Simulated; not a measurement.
## BiCl3 — 209Bi NMR of the central transition

Cell: a structure deposited in the COD, its atoms then relaxed with r2SCAN in this cell.

Space group Pna2_1 (No. 33); a = 7.6700, b = 6.2800, c = 9.1600 Å.

| site | Wyckoff | site symmetry | x | y | z |
| --- | --- | --- | --- | --- | --- |
| Bi | 4a | 1 | 0.9444 | 0.9791 | 0.2502 |
| Cl5 | 4a | 1 | 0.0547 | 0.3546 | 0.2504 |
| Cl9 | 4a | 1 | 0.1727 | 0.8532 | 0.0647 |
| Cl13 | 4a | 1 | 0.1725 | 0.8532 | 0.4361 |

One atom of each set is listed.

Computed with an electronic-structure code: DFT, r2SCAN, plane waves and PAW, scalar-relativistic, 500 eV cutoff, Γ-centred 4×5×3 k-points, Fermi–Dirac smearing 0.01 eV.

209Bi has I = 9/2 and Q = -516.0 mb (Pyykkö 2018); at 28.2 T its Larmor frequency is ν₀ = 196.3 MHz (from the bare nuclear moment; shielding lowers the observed one by a per cent or two). Only the quadrupole interaction is simulated: positions count from each site's isotropic chemical shift, and shift anisotropy, dipolar and J coupling are left out.

Task: Give C_Q, η, the quadrupolar product P_Q = |C_Q|(1 + η²/3)^½, the second-order isotropic shift and the breadth of the pattern (static powder) for each Bi site.

Result: 

| site | first shell | C_Q (MHz) | η | P_Q (MHz) | δ_QIS (ppm) | breadth (kHz) |
| --- | --- | --- | --- | --- | --- | --- |
| Bi | 3 Cl at 2.51–2.57 Å; also 3 Cl at 3.17–3.20 Å | 307 | 0.65 | 328 | -3867 | 5502 |

δ_QIS = −(ν_Q²/30ν₀²)[I(I+1) − 3/4](1 + η²/3) × 10⁶ ppm with ν_Q = 3|C_Q|/[2I(2I−1)]; it falls as 1/B₀² in ppm, and the breadth as 1/B₀ in kHz.

At Bi V_zz stands upright on the plane through its three neighbours (within 7°).

Spin–orbit coupling is left out, which by the program's warning shifts gradients at and beside heavy atoms such as Bi by some per cent, and by up to a factor of two. Newer work puts Q(²⁰⁹Bi) near −420 mb, which would lower these couplings by about a fifth.

Timing: the run behind this (16 atoms in its input) needed 6.3 min (wall time) on 4 threads of Arm Neoverse N1, with a peak memory of 2.6 GiB. Launch command: `dft run input.yaml --threads 4 --pin off --max-ram 8192MiB --backend cpu --events-out ev --progress --plain --runs-dir out`. The host was shared, and the program was a development build.
